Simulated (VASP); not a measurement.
# Mo3Se4 (P1) in VASP: further runs

The runs below take Mo3Se4 through single point, with PBE.

Everything below comes from runs of VASP 6.6.1. Logs are shortened: lines on timing, memory, paths and dates and some standing lists are left out, and cuts for length are marked.

### Step 1. Starting point

The typed cell holds 14 atoms: a = 6.675 Å, b = 6.675 Å, c = 6.675 Å, α = 91.58°, β = 91.58°, γ = 91.58°.

### Step 2. Single point, PBE

INCAR

```
SYSTEM = Mo3Se4
  ALGO = Fast
  EDIFF = 1E-6
  ENCUT = 520
  GGA = PE
  ISIF = 2
  ISMEAR = -1
  LASPH = .TRUE.
  LCHARG = .FALSE.
  LREAL = .FALSE.
  LWAVE = .FALSE.
  NBANDS = 79
  NELM = 100
  PREC = Accurate
  SIGMA = 0.1
```

KPOINTS

```
k-points
0
G
  2 2 2
  0 0 0
```

POSCAR

```
Mo3Se4
1.0
    4.7847424300      2.7624708300      3.7462571100
   -4.7847424300      2.7624708300      3.7462571100
    0.0000000000     -5.5249461600      3.7462537900
Mo Se
6 8
Direct
    0.2214373847      0.4141524604      0.5572657756
    0.5356468159      0.2146805314      0.4148202251
    0.3977195009      0.5449061071      0.2400755966
    0.7717414690      0.5882571931      0.4617472386
    0.4598441706      0.7864370903      0.5811891259
    0.5723406865      0.4344952309      0.7812537403
    0.3675360802      0.1195645295      0.7287439749
    0.7273564248      0.3916566408      0.1058359548
    0.1503135632      0.7527056548      0.3754029793
    0.6315820815      0.8758660774      0.2579973678
    0.2730668010      0.6177020711      0.8730296886
    0.8590792221      0.2531220484      0.6182437743
    0.2018420359      0.2161213835      0.1880466748
    0.7807057111      0.7859239649      0.7766055373
```

Potentials or basis: VASP PAW PBE potentials, release 64 (Mo_sv, Se).

The run is started by

```bash
cat potpaw_PBE.64/Mo_sv/POTCAR potpaw_PBE.64/Se/POTCAR > POTCAR
mpirun -np 1 vasp_std > vasp.out
```

OUTCAR:

```text
SYSTEM = Mo3Se4
   EDIFF = 1E-6
   ENCUT = 520
   GGA = PE
   ISIF = 2
   ISMEAR = -1
   LASPH = .TRUE.
   LREAL = .FALSE.
   NELM = 100
   PREC = Accurate

 ion  position               nearest neighbor table
   1  0.221  0.414  0.557-  11 2.49   7 2.51   3 2.61   9 2.64  12 2.67   2 2.70   6 2.74  13 2.76
                             5 2.91   4 3.30
   2  0.536  0.215  0.415-   7 2.49  12 2.52  10 2.57  13 2.66   3 2.69   1 2.70   8 2.74   6 2.82
                             4 2.92   5 3.13
   3  0.398  0.545  0.240-   9 2.37  13 2.53   1 2.61   8 2.62  11 2.63  10 2.67   2 2.69   5 2.77
                             4 2.87   6 3.38
   4  0.772  0.588  0.462-  14 2.45  10 2.57  12 2.57   5 2.63   8 2.69   6 2.75   9 2.81   3 2.87
                             2 2.92   1 3.30
   5  0.460  0.786  0.581-   9 2.45  14 2.48   7 2.51  10 2.55  11 2.61   4 2.63   3 2.77   6 2.84
                             1 2.91   2 3.13
   6  0.572  0.434  0.781-   8 2.40  11 2.45   7 2.49  12 2.55  14 2.70   1 2.74   4 2.75   2 2.82
                             5 2.84   3 3.38
   7  0.368  0.120  0.729-   6 2.49   2 2.49   5 2.51   1 2.51
   8  0.727  0.392  0.106-   6 2.40   3 2.62   4 2.69   2 2.74
   9  0.150  0.753  0.375-   3 2.37   5 2.45   1 2.64   4 2.81
  10  0.632  0.876  0.258-   5 2.55   4 2.57   2 2.57   3 2.67
  11  0.273  0.618  0.873-   6 2.45   1 2.49   5 2.61   3 2.63
  12  0.859  0.253  0.618-   2 2.52   6 2.55   4 2.57   1 2.67
  13  0.202  0.216  0.188-   3 2.53   2 2.66   1 2.76
  14  0.781  0.786  0.777-   4 2.45   5 2.48   6 2.70

  LATTYP: Found a trigonal (rhomboedric) cell.
 ALAT       =     6.6752863266
 COS(alpha) =    -0.0275603215

  Lattice vectors:

 A1 = (   4.7847424300,   2.7624708300,   3.7462571100)
 A2 = (  -4.7847424300,   2.7624708300,   3.7462571100)
 A3 = (   0.0000000000,  -5.5249461600,   3.7462537900)

Analysis of symmetry for initial positions (statically):
=====================================================================
 Subroutine PRICEL returns:
 Original cell was already a primitive cell.

 Routine SETGRP: Setting up the symmetry group for a
 trigonal (rhombohedral) supercell.

 Subroutine GETGRP returns: Found  1 space group operations
 (whereof  1 operations were pure point group operations)
 out of a pool of 12 trial point group operations.

The static configuration has the point symmetry C_1 .

Analysis of symmetry for dynamics (positions and initial velocities):
=====================================================================
 Subroutine PRICEL returns:
 Original cell was already a primitive cell.

 Routine SETGRP: Setting up the symmetry group for a
 trigonal (rhombohedral) supercell.

 Subroutine GETGRP returns: Found  1 space group operations
 (whereof  1 operations were pure point group operations)
 out of a pool of 12 trial point group operations.

The dynamic configuration has the point symmetry C_1 .

 Subroutine INISYM returns: Found  1 space group operations
 (whereof  1 operations are pure point group operations),
 and found     1 'primitive' translations

----------------------------------------------------------------------------------------

                                     Primitive cell

  volume of cell :     297.1017

  direct lattice vectors                    reciprocal lattice vectors
     4.784742430  2.762470830  3.746257110     0.104498833  0.060332394  0.088977748
    -4.784742430  2.762470830  3.746257110    -0.104498833  0.060332394  0.088977748
     0.000000000 -5.524946160  3.746253790     0.000000000 -0.120664894  0.088977676

  length of vectors
     6.675286327  6.675286327  6.675286326     0.149923459  0.149923459  0.149923459

  position of ions in fractional coordinates (direct lattice)
     0.221437385  0.414152460  0.557265776
     0.535646816  0.214680531  0.414820225
     0.397719501  0.544906107  0.240075597
     0.771741469  0.588257193  0.461747239
     0.459844171  0.786437090  0.581189126
     0.572340686  0.434495231  0.781253740
     0.367536080  0.119564530  0.728743975
     0.727356425  0.391656641  0.105835955
     0.150313563  0.752705655  0.375402979
     0.631582081  0.875866077  0.257997368
     0.273066801  0.617702071  0.873029689
     0.859079222  0.253122048  0.618243774
     0.201842036  0.216121384  0.188046675
     0.780705711  0.785923965  0.776605537

  ion indices of the primitive-cell ions
   primitive index   ion index
                 1           1
                 2           2
                 3           3
                 4           4
                 5           5
                 6           6
                 7           7
                 8           8
                 9           9
                10          10
                11          11
                12          12
                13          13
                14          14

----------------------------------------------------------------------------------------

 KPOINTS: k-points

Automatic generation of k-mesh.
 Grid dimensions read from file:
 generate k-points for:    2    2    2

 Generating k-lattice:

  Cartesian coordinates                     Fractional coordinates (reciprocal lattice)
     0.052249416  0.030166197  0.044488874     0.500000000  0.000000000  0.000000000
    -0.052249416  0.030166197  0.044488874     0.000000000  0.500000000  0.000000000
     0.000000000 -0.060332447  0.044488838    -0.000000000 -0.000000000  0.500000000

  Length of vectors
     0.074961729  0.074961729  0.074961729

  Shift w.r.t. Gamma in fractional coordinates (k-lattice)
     0.000000000  0.000000000  0.000000000

 Subroutine IBZKPT returns following result:
 ===========================================

 Found      8 irreducible k-points:

 Following reciprocal coordinates:
            Coordinates               Weight
  0.000000  0.000000  0.000000      1.000000
  0.500000  0.000000  0.000000      1.000000
  0.000000  0.500000  0.000000      1.000000
 -0.000000 -0.000000  0.500000      1.000000
  0.500000  0.500000  0.000000      1.000000
  0.500000  0.000000  0.500000      1.000000
  0.000000  0.500000  0.500000      1.000000
  0.500000  0.500000  0.500000      1.000000
   k-points           NKPTS =      8   k-points in BZ     NKDIM =      8   number of bands    NBANDS=     79
   number of dos      NEDOS =    301   number of ions     NIONS =     14
   total plane-waves  NPLWV = 125000
   dimension x,y,z NGX =    50 NGY =   50 NGZ =   50
   dimension x,y,z NGXF=   100 NGYF=  100 NGZF=  100
   ions per type =               6   8
   NGX,Y,Z   is equivalent  to a cutoff of  12.45, 12.45, 12.45 a.u.
   NGXF,Y,Z  is equivalent  to a cutoff of  24.90, 24.90, 24.90 a.u.
 SYSTEM =  Mo3Se4
   PREC   = accura    normal or accurate (medium, high low for compatibility)
   ISTART =      0    job   : 0-new  1-cont  2-samecut
   ICHARG =      2    charge: 1-file 2-atom 10-const
   ISPIN  =      1    spin polarized calculation?
   LNONCOLLINEAR =      F non collinear calculations
   LSORBIT =      F    spin-orbit coupling
   LASPH  =      T    aspherical Exc in radial PAW
   ENCUT  =  520.0 eV  38.22 Ry    6.18 a.u.  12.41 12.41 12.41*2*pi/ulx,y,z
   NELM   =    100;   NELMIN=  2; NELMDL= -5     # of ELM steps
   EDIFF  = 0.1E-05   stopping-criterion for ELM
   LREAL  =      F    real-space projection
   EDIFFG = 0.1E-04   stopping-criterion for IOM
   NSW    =      0    number of steps for IOM
   IBRION =     -1    ionic relax: 0-MD 1-quasi-New 2-CG
   NFREE  =      0    steps in history (QN), initial steepest desc. (CG)
   ISIF   =      2    stress and relaxation
   ISYM   =      2    0-nonsym 1-usesym 2-fastsym
   POTIM  = 0.5000    time-step for ionic-motion
   TEBEG  =    0.0;   TEEND  =   0.0 temperature during run
   PSTRESS=    0.0 pullay stress
   NELECT =     132.0000    total number of electrons
   NUPDOWN=      -1.0000    fix difference up-down
   EMIN   =  10.00;   EMAX   =-10.00  energy-range for DOS
   EFERMI =   0.00;   METHOD = LEGACY
   ISMEAR =    -1;   SIGMA  =   0.10  broadening in eV -4-tet -1-fermi 0-gaus
   EFERMI_NEDOS =   21; number of points for ismear=-14 and -15
   IALGO  =     68    algorithm
   IMIX   =      4    mixing-type and parameters
     AMIX     =   0.40;   BMIX     =  1.00
     AMIX_MAG =   1.60;   BMIX_MAG =  1.00
  volume/ion in A,a.u.               =      21.22       143.21
  Fermi-wavevector in a.u.,A,eV,Ry     =   1.249197  2.360641 21.231812  1.560494
  Thomas-Fermi vector in A             =   2.383249
   LORBIT       =      0    0 simple, 1 ext, 2 COOP (PROOUT), +10 PAW based schemes
   GGA     = PE    functional components
   LHFCALC =     F    Hartree Fock is set to
   AEXX    =    0.0000 exact exchange contribution
   IVDW    =     0    specifies the selected vdW correction
   LEPSILON=     F    determine dielectric tensor
   LRPA    =     F    only Hartree local field effects (RPA)
 non-spin polarized calculation
 RMM-DIIS sequential band-by-band and
  energy-cutoff  :      520.00
  volume of cell :      297.10
 maximum number of plane-waves:      8018
 NGX is ok and might be reduce to    50
   NGX = 25   NGY = 25   NGZ = 25

 number of electron     131.9999999 magnetization

 Free energy of the ion-electron system (eV)
  ---------------------------------------------------
  ext. energy  EPLUGINS =         0.00000000
  ---------------------------------------------------
  free energy    TOTEN  =       -99.84894802 eV

  energy without entropy =      -99.51344550  energy(sigma->0) =      -99.68119676

 E-fermi :   6.0491     XC(G=0): -10.4101

 val. band max:        6.0286230433   @ k =  -0.0000  -0.0000   0.5000
 cond. band min:       6.0616956986   @ k =   0.0000   0.5000   0.5000
 fundamental gap:      0.0330726552
 Fermi energy:         6.0491306162

 k-point     1 :       0.0000    0.0000    0.0000
  band No.  band energies     occupation
      1     -54.8612      2.00000
      2     -54.7891      2.00000
      3     -54.7381      2.00000
      4     -54.7226      2.00000
      5     -54.6977      2.00000
      6     -54.6602      2.00000
[... 70 lines left out ...]
     77       8.6307      0.00000
     78       8.7783      0.00000

 k-point     2 :       0.5000    0.0000    0.0000
  band No.  band energies     occupation
      1     -54.8593      2.00000
      2     -54.7917      2.00000
      3     -54.7381      2.00000
      4     -54.7234      2.00000
      5     -54.6972      2.00000
      6     -54.6592      2.00000
[... 70 lines left out ...]
     77       8.6594      0.00000
     78       8.8262      0.00000
[... 403 lines left out ...]
     77       8.6381      0.00000
     78       8.7526      0.00000

 k-point     8 :       0.5000    0.5000    0.5000
  band No.  band energies     occupation
      1     -54.8549      2.00000
      2     -54.7937      2.00000
      3     -54.7440      2.00000
      4     -54.7290      2.00000
      5     -54.6893      2.00000
      6     -54.6580      2.00000
[... 70 lines left out ...]
     77       8.4997      0.00000
     78       8.7069      0.00000
 [bands above 78 left out]

------------------------ aborting loop because EDIFF is reached ----------------------------------------

  FORCE on cell =-STRESS in cart. coord.  units (eV):
  Direction    XX          YY          ZZ          XY          YZ          ZX
  --------------------------------------------------------------------------------------
  -------------------------------------------------------------------------------------
  Total       16.3434207      5.2996650      3.5411391      2.4284367     -4.2980888      1.1351992
  in kB       88.1349862     28.5794452     19.0962622     13.0958041    -23.1782565      6.1217765
  external PRESSURE =      45.2702312 kB  Pullay stress =       0.0000000 kB

 VOLUME and BASIS-vectors are now :
 -----------------------------------------------------------------------------
  energy-cutoff  :      520.00
  volume of cell :      297.10
      direct lattice vectors                 reciprocal lattice vectors
     4.784742430  2.762470830  3.746257110     0.104498833  0.060332394  0.088977748
    -4.784742430  2.762470830  3.746257110    -0.104498833  0.060332394  0.088977748
     0.000000000 -5.524946160  3.746253790     0.000000000 -0.120664894  0.088977676

 POSITION                                       TOTAL-FORCE (eV/Angst)
 -----------------------------------------------------------------------------------
     -0.92209     -1.32307      4.46874        -0.736898      0.639715     -1.146251
      1.53574     -0.21910      4.36494        -0.122339      1.204005     -0.095666
     -0.70425      1.27757      4.43070         1.712414      2.109275     -0.438849
      0.87793      1.20583      6.82473         1.051975      0.691496     -0.934164
     -1.56266      0.23178      6.84617         0.340177     -1.233695     -0.435005
      0.65956     -1.53503      6.69864        -0.095948      1.819463      0.577499
      1.18648     -2.68067      4.55486        -0.124073     -1.064523      0.300618
      1.60624      2.50650      4.58860         0.683173     -1.738221      1.413360
     -2.88229      0.42048      4.78930        -2.400857     -1.288329     -0.811593
     -1.16884      2.73886      6.61381         0.106162      0.198722     -0.496784
     -1.64899     -2.36272      6.60764        -1.438074     -0.430966      0.050525
      2.89935     -0.34334      6.48269         0.640638      0.331276      0.101553
     -0.06832      0.11566      2.27027         0.154035     -0.760243      1.184657
     -0.02497      0.03707      8.77836         0.229616     -0.477976      0.730100
 -----------------------------------------------------------------------------------
    total drift:                               -0.000296      0.000160     -0.000417

  FREE ENERGIE OF THE ION-ELECTRON SYSTEM (eV)
  ---------------------------------------------------
  free  energy   TOTEN  =       -99.8489480233 eV

  energy  without entropy=      -99.5134454952  energy(sigma->0) =      -99.68119676
```

Wall time 3.1 min (1 thread of Intel Xeon 6975P-C (Granite Rapids), shared host); peak memory 0.41 GiB.

Results:

* Free energy: -99.8489 eV
* Pressure: 4.5 GPa
* Largest force: 2.843 eV/Å
* Band gap on the k mesh: none (metal or under the smearing width)

Forces on the atoms (eV/Å):
```
Mo  -0.737  0.640 -1.146
Mo  -0.122  1.204 -0.096
Mo   1.712  2.109 -0.439
Mo   1.052  0.691 -0.934
Mo   0.340 -1.234 -0.435
Mo  -0.096  1.819  0.577
Se  -0.124 -1.065  0.301
Se   0.683 -1.738  1.413
Se  -2.401 -1.288 -0.812
Se   0.106  0.199 -0.497
Se  -1.438 -0.431  0.051
Se   0.641  0.331  0.102
Se   0.154 -0.760  1.185
Se   0.230 -0.478  0.730
```

Levels at points of the mesh, in eV from the Fermi level:
```csv
k point,band 62,band 63,band 64,band 65,band 66,band 67,band 68,band 69,band 70,band 71
"(0.00, 0.00, 0.00)",-0.86,-0.66,-0.42,-0.18,-0.08,0.53,0.75,1.44,1.51,1.55
"(0.50, 0.00, 0.00)",-0.92,-0.68,-0.48,-0.05,0.01,0.23,0.40,1.42,1.49,1.83
"(0.00, 0.50, 0.00)",-0.72,-0.69,-0.36,-0.35,-0.14,0.05,0.40,1.34,1.41,1.72
"(0.00, 0.00, 0.50)",-0.92,-0.69,-0.31,-0.15,-0.02,0.06,0.27,1.31,1.64,1.67
"(0.50, 0.50, 0.00)",-0.87,-0.72,-0.58,-0.39,-0.04,0.02,0.22,1.28,1.39,1.81
"(0.50, 0.00, 0.50)",-1.10,-0.89,-0.63,-0.20,-0.09,0.14,0.36,1.21,1.33,1.75
"(0.00, 0.50, 0.50)",-1.02,-0.76,-0.68,-0.26,-0.12,0.01,0.29,1.35,1.44,1.77
"(0.50, 0.50, 0.50)",-1.01,-0.80,-0.56,-0.51,-0.27,-0.09,-0.04,1.55,1.59,1.75
```

Caveat: the k mesh is coarse (spacing up to 0.47 Å⁻¹), so the values aren't converged; forces of over 1 eV/Å show positions far from the minimum, so gaps and moduli don't describe the material at rest.

[end of part 1 of 2]
